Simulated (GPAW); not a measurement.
# TiO (P-62m) in GPAW: density of states with PBE+D4

Aim: the density of states of TiO with PBE+D4.

Everything below comes from runs of GPAW 26.7.0. Logs are shortened: lines on timing, memory, paths and dates and some standing lists are left out, and cuts for length are marked. The log counts tension as positive stress, the text compression.

### Step 1. The crystal as given

It takes space group P-62m (No. 189, hexagonal). Conventional cell: a = 4.989 Å, b = 4.989 Å, c = 2.873 Å, α = 90.00°, β = 90.00°, γ = 120.00°. Ti (site symmetry -62m) has 3 O at 1.97 Å as nearest neighbours. Around Ti (site symmetry -6) lie 6 O at 2.10 Å. O (site symmetry m2m) has 5 Ti at 1.97 to 2.10 Å as nearest neighbours.

The cell comes from a database or a generator and needn't be the stable form of this composition.

### Step 2. Density of states, PBE+D4

Contents of run.py:

```python
import numpy as np
from ase import Atoms
from ase.calculators.mixing import SumCalculator
from ase.dft.bandgap import bandgap
from ase.io import write
from ase.units import GPa
from dftd4.ase import DFTD4
from gpaw import GPAW, PW

atoms = Atoms(['Ti', 'Ti', 'Ti', 'O', 'O', 'O'],
              cell=[[4.989087772, 0.0, 0.0],
                    [-2.494543886, 4.3206767523, 0.0],
                    [0.0, 0.0, 2.87331344]],
              scaled_positions=[[0.0, 0.0, 0.0],
                                [0.3333333333, 0.6666666667, 0.5],
                                [0.6666666667, 0.3333333333, 0.5],
                                [0.0, 0.39444076, 0.0],
                                [0.39444076, 0.0, 0.0],
                                [0.60555924, 0.60555924, 0.0]],
              pbc=True)

calc = GPAW(mode=PW(800),
            xc='PBE',
            kpts={'size': (6, 6, 9), 'gamma': True},
            occupations={'name': 'methfessel-paxton', 'order': 0, 'width': 0.05},
            nbands=49,
            convergence={'density': 1e-05, 'energy': 1e-05},
            maxiter=150,
            txt='gpaw.txt')
atoms.calc = SumCalculator([calc, DFTD4(method='pbe')])
energy = atoms.get_potential_energy()
forces = atoms.get_forces()
stress = atoms.get_stress()
calc.write('gs.gpw')
write('result.traj', atoms)
print(f'Energy: {energy:.6f} eV')
print('Forces (eV/A):')
print(forces.round(4))
print('Stress (GPa):', (stress / GPa).round(3))
print('Fermi level:', round(calc.get_fermi_level(), 4), 'eV')
print(f'Gap: {bandgap(calc)[0]:.4f} eV, direct: {bandgap(calc, direct=True)[0]:.4f} eV')

dense = calc.fixed_density(kpts={'size': (9, 9, 13), 'gamma': True}, update_fermi_level=True,
                           nbands=68, convergence={'bands': 'CBM+6.0', 'eigenstates': 1e-6}, txt='dos.txt')
ef = dense.get_fermi_level()
dos = dense.dos(shift_fermi_level=False)
energies = np.linspace(ef - 14, ef + 6, 401)
spins = [None]
columns = [energies] + [dos.raw_dos(energies, spin=s, width=0.1) for s in spins]
for symbol, l in [('O', 0), ('O', 1), ('Ti', 0), ('Ti', 1), ('Ti', 2)]:
    for s in spins:
        columns.append(sum(dos.raw_pdos(energies, a=a.index, l=l, spin=s, width=0.1)
                           for a in atoms if a.symbol == symbol))
np.savetxt('dos.dat', np.array(columns).T, fmt='%.4f')
print('Fermi level on the dense mesh:', round(ef, 4), 'eV')
```

Potentials or basis: GPAW PAW data sets (gpaw-data 1.2.1), pw.

The run is started by

```sh
$ OMP_NUM_THREADS=1 python run.py
```

gpaw.txt:

```text
__  _  _
 | _ |_)|_||  |
 |__||  | ||/\| - 26.7.0

Input parameters:
  mode=PW(ecut=800.0),
  convergence={'density': 1e-05, 'energy': 1e-05},
  kpts=MonkhorstPack(size=(6, 6, 9), gamma=True),
  maxiter=150,
  nbands=49,
  occupations=Occupations(name='methfessel-paxton', order=0, width=0.05),
  xc=XC(name='PBE')

Diagonalizing LCAO Hamiltonian
Converting LCAO to pw mode

           Ti
                Ti
        O      O
         Ti   O

Atoms  # Å, Bohr magnetons
|   | symbol |         x |        y |        z |    initial magnetic moments |
|---|--------|-----------|----------|----------|-----------------------------|
| 0 |     Ti |  0.000000 | 0.000000 | 0.000000 | ( 0.0000,  0.0000,  0.0000) |
| 1 |     Ti | -0.000000 | 2.880451 | 1.436657 | ( 0.0000,  0.0000,  0.0000) |
| 2 |     Ti |  2.494544 | 1.440226 | 1.436657 | ( 0.0000,  0.0000,  0.0000) |
| 3 |      O | -0.983950 | 1.704251 | 0.000000 | ( 0.0000,  0.0000,  0.0000) |
| 4 |      O |  1.967900 | 0.000000 | 0.000000 | ( 0.0000,  0.0000,  0.0000) |
| 5 |      O |  1.510594 | 2.616426 | 0.000000 | ( 0.0000,  0.0000,  0.0000) |

Unit cell  # Å
| periodic |         x |        y |        z |  lengths |     angles |
|----------|-----------|----------|----------|----------|------------|
|      yes |  4.989088 | 0.000000 | 0.000000 | 4.989088 |  90.000000 |
|      yes | -2.494544 | 4.320677 | 0.000000 | 4.989088 |  90.000000 |
|      yes |  0.000000 | 0.000000 | 2.873313 | 2.873313 | 120.000000 |

Number of symmetries: 12
Symmetry operations  # r_c * U_cc + t_c -> r_c
|    | kind |            matrix            |
|----|------|------------------------------|
|  0 |  E   |  1, 0, 0,  0, 1, 0,  0, 0, 1 |
|  1 |  σ   |  1, 0, 0,  0, 1, 0,  0, 0,-1 |
|  2 |  σ   |  1, 0, 0, -1,-1, 0,  0, 0, 1 |
|  3 |  C2  |  1, 0, 0, -1,-1, 0,  0, 0,-1 |
|  4 |  σ   |  0, 1, 0,  1, 0, 0,  0, 0, 1 |
|  5 |  C2  |  0, 1, 0,  1, 0, 0,  0, 0,-1 |
|  6 |  C3  |  0, 1, 0, -1,-1, 0,  0, 0, 1 |
|  7 |  S3  |  0, 1, 0, -1,-1, 0,  0, 0,-1 |
|  8 |  C3  | -1,-1, 0,  1, 0, 0,  0, 0, 1 |
|  9 |  S3  | -1,-1, 0,  1, 0, 0,  0, 0,-1 |
| 10 |  σ   | -1,-1, 0,  0, 1, 0,  0, 0, 1 |
| 11 |  C2  | -1,-1, 0,  0, 1, 0,  0, 0,-1 |

BZ-sampling:
  Number of BZ points: 324
  Number of IBZ points: 35

  Monkhorst-Pack size: [6, 6, 9]
  Monkhorst-Pack shift: [0.08333333333333333, 0.08333333333333333, 0.0]

K-points  # in reciprocal-cell coordinates
|     |                                coordinates |     weight |
|-----|--------------------------------------------|------------|
|   0 | (  0.00000000,   0.00000000,   0.00000000) | 0.00308642 |
|   1 | (  0.00000000,   0.00000000,   0.11111111) | 0.00617284 |
|   2 | (  0.00000000,   0.00000000,   0.22222222) | 0.00617284 |
|   3 | (  0.00000000,   0.00000000,   0.33333333) | 0.00617284 |
|   4 | (  0.00000000,   0.00000000,   0.44444444) | 0.00617284 |
|   5 | (  0.16666667,   0.00000000,   0.00000000) | 0.01851852 |
|   6 | (  0.16666667,   0.00000000,   0.11111111) | 0.03703704 |
|   7 | (  0.16666667,   0.00000000,   0.22222222) | 0.03703704 |
|   8 | (  0.16666667,   0.00000000,   0.33333333) | 0.03703704 |
|   9 | (  0.16666667,   0.00000000,   0.44444444) | 0.03703704 |
| ... |                                            |            |
|  34 | (  0.50000000,   0.50000000,   0.44444444) | 0.01851852 |

Plane wave coefficients: 3206
Cutoff: 800.0 eV

Spin-components: 1 (collinear spins)
Bands:           49
Projectors:      33
Spin-degeneracy: 2
Datatype:        complex128

Parallelization:
  kpt:    1
  domain: 1
  band:   1

Density:
  Valence electrons: 54.0
  Components: 1
  Grid points: [35 35 20]
  Charge: 0.0  # |e|

Potential:
  Grid points: [35 35 20]

species:
  Ti:
    name:    Titanium
    Z:       22.0
    valence: 12
    core:    10
    charge:  0.0  # [|e|]
    compensation charges:
      type: gauss
      rc: 0.38  # [Å]
      lmax: 2
    cutoffs:
      filter: 2.23  # [Å]
      core: 1.02  # [Å]
    projectors
    | kind |    occ | energy [eV] | rcut [Å] |
    |------|--------|-------------|----------|
    |   3s |  2.000 |     -62.623 |    1.270 |
    |   4s |  2.000 |      -4.466 |    1.270 |
    |   3p |  6.000 |     -38.862 |    1.058 |
    |   4p |  0.000 |      -1.466 |    1.058 |
    |   3d |  2.000 |      -4.258 |    1.058 |
    |    d |        |      22.953 |    1.058 |

    Using partial waves for Ti as LCAO basis

  O:
    name:    Oxygen
    Z:       8.0
    valence: 6
    core:    2
    charge:  0.0  # [|e|]
    compensation charges:
      type: gauss
      rc: 0.21  # [Å]
      lmax: 2
    cutoffs:
      filter: 1.17  # [Å]
      core: 0.83  # [Å]
    projectors
    | kind |    occ | energy [eV] | rcut [Å] |
    |------|--------|-------------|----------|
    |   2s |  2.000 |     -23.961 |    0.688 |
    |   2p |  4.000 |      -9.029 |    0.598 |
    |    s |        |       3.251 |    0.688 |
    |    p |        |      18.182 |    0.598 |
    |    d |        |       0.000 |    0.619 |

    Using partial waves for O as LCAO basis

Reference energy: -75794.599748  # eV

eigensolver:
  PPCG
  Converge bands: occupied
  niter=2

density mixing:
  MSR1-Mixer
  Pratt-step length: 0.05
  Maximum mixing coefficient: 0.75
  Old densities: 10
  SVD Regularization: 0.005
  Good broyden scale: 1.0
  Trust region scale: 1.0
  Backstep threshold: 4.0
  History deletion threshold: 6.0
  Fourier metric: weight=20.0, sigma=0.015

occupation numbers:
  Methfessel-Paxton:
    width: 0.0500  # eV
    order: 0

poisson solver:
  ecut: 6400.0  # eV

xc functional:
  name: PBE with 2 nearest neighbor stencil

convergence criteria:
[... 6 lines left out ...]
|iter     | |      energy | eigst |  dens |
|---------|-|-------------|-------|-------|
|iter:   1| |  -54.826321 | +0.25 |       |
|iter:   2| |  -53.569328 | -1.68 | -1.02 |
|iter:   3| |  -51.571013 | -0.74 | -1.08 |
|iter:   4| |  -51.768766 | -1.65 | -1.38 |
|iter:   5| |  -50.976314 | -2.07 | -1.33 |
|iter:   6| |  -51.008858 | -2.79 | -1.79 |
|iter:   7| |  -51.008945 | -3.17 | -2.12 |
|iter:   8| |  -51.008981c| -4.64 | -2.96 |
|iter:   9| |  -51.009009c| -5.64 | -3.43 |
|iter:  10| |  -51.009011c| -6.98 | -4.08 |
|iter:  11| |  -51.009011c| -8.05c| -4.69 |
|iter:  12| |  -51.009011c| -8.48c| -5.33c|

Converged in 12 steps
Energy contributions relative to reference atoms: (reference = -75794.599748)

Energy contributions:
  Kinetic:          57.763592
  Coulomb:         -60.159536
  Zero:              0.712708
  External:          0.000000
  Xc:              -49.325311
  Entropy:          -0.000927
  Spinorbit:         0.000000
  ----------------------------
  Free energy:     -51.009475
  Extrapolated:    -51.009011

dipole moment: (-14.924213, -25.849495, -33.296440)  # |e|*Ang

Fermi level: 11.348
Eigenvalues  # (at kpt = [0.000, 0.000, 0.000])
| band index |      eig [eV] | occ [0-2] |
|------------|---------------|-----------|
|          0 |       -46.945 |     2.000 |
|        ... |               |           |
|         20 |         4.809 |     2.000 |
|         21 |         5.490 |     2.000 |
|         22 |         5.490 |     2.000 |
|         23 |         5.808 |     2.000 |
|         24 |         7.930 |     2.000 |
|         25 |        10.515 |     2.000 |
[... 8 lines left out ...]
|         34 |        13.081 |     0.000 |
|         35 |        13.298 |     0.000 |
|        ... |               |           |
|         48 |        28.631 |     0.000 |

No gap
No difference between direct/indirect transitions

Forces  # eV/Ang
|        x |        y |       z |
|----------|----------|---------|
| -0.00000 |  0.00000 | 0.00000 |  # Ti   0
|  0.00000 |  0.00000 | 0.00000 |  # Ti   1
|  0.00000 | -0.00000 | 0.00000 |  # Ti   2
| -0.00944 |  0.01636 | 0.00000 |  # O    3
|  0.01889 |  0.00000 | 0.00000 |  # O    4
| -0.00944 | -0.01636 | 0.00000 |  # O    5

Stress tensor  # eV/Ang^3
|         x |         y |         z |
|-----------|-----------|-----------|
| -0.024297 |  0.000000 |  0.000000 |
|  0.000000 | -0.024297 |  0.000000 |
|  0.000000 |  0.000000 | -0.017097 |

# Writing to gs.gpw (mode='')
```

stdout:

```text
Energy: -52.442826 eV
Forces (eV/A):
[[-0.0001 -0.0002  0.    ]
 [ 0.      0.0001 -0.    ]
 [ 0.0001  0.0001  0.    ]
 [ 0.0019 -0.0035  0.    ]
 [-0.004  -0.0001  0.    ]
 [ 0.0021  0.0037 -0.    ]]
Stress (GPa): [ 2.230e-01  2.240e-01  1.772e+00  0.000e+00 -0.000e+00  1.000e-03]
Fermi level: 11.3484 eV
Gap: 0.0000 eV, direct: 0.0000 eV
Fermi level on the dense mesh: 11.3974 eV
```

Run time: 4.6 min. Hardware: 1 thread of Arm Neoverse V2, shared host; peak memory 0.72 GiB.

Results:

```yaml
Free_energy: -52.4433 eV
Pressure: -0.7 GPa
Largest_force: 0.004 eV/Å
Band_gap_on_the_k_mesh: none (metal or under the smearing width)
Dispersion_energy_per_atom: -0.239 eV
Density_of_states_at_the_Fermi_level: 0.79 states/eV per cell
```

Forces in eV/Å, atoms in the order of the input:
```
Ti   0.000  0.000  0.000
Ti   0.000  0.000  0.000
Ti   0.000  0.000  0.000
O    0.002 -0.004  0.000
O   -0.004  0.000  0.000
O    0.002  0.004  0.000
```

States per cell in windows of 1 eV (zero at the Fermi level; states under -8 eV left out):
| from (eV) | total |
| --- | --- |
| -8.0 | 4.98 |
| -7.0 | 4.87 |
| -6.0 | 3.40 |
| -5.0 | 0.00 |
| -4.0 | 0.10 |
| -3.0 | 0.81 |
| -2.0 | 4.19 |
| -1.0 | 0.90 |
| 0.0 | 5.17 |
| 1.0 | 10.11 |
| 2.0 | 7.10 |
| 3.0 | 2.28 |
| 4.0 | 1.26 |
| 5.0 | 0.73 |

Caveat: semilocal functionals often make such compounds metallic where correlation or magnetic order opens a gap, which also shifts bond lengths; pairwise dispersion overbinds metals, which lowers pressure and volume.
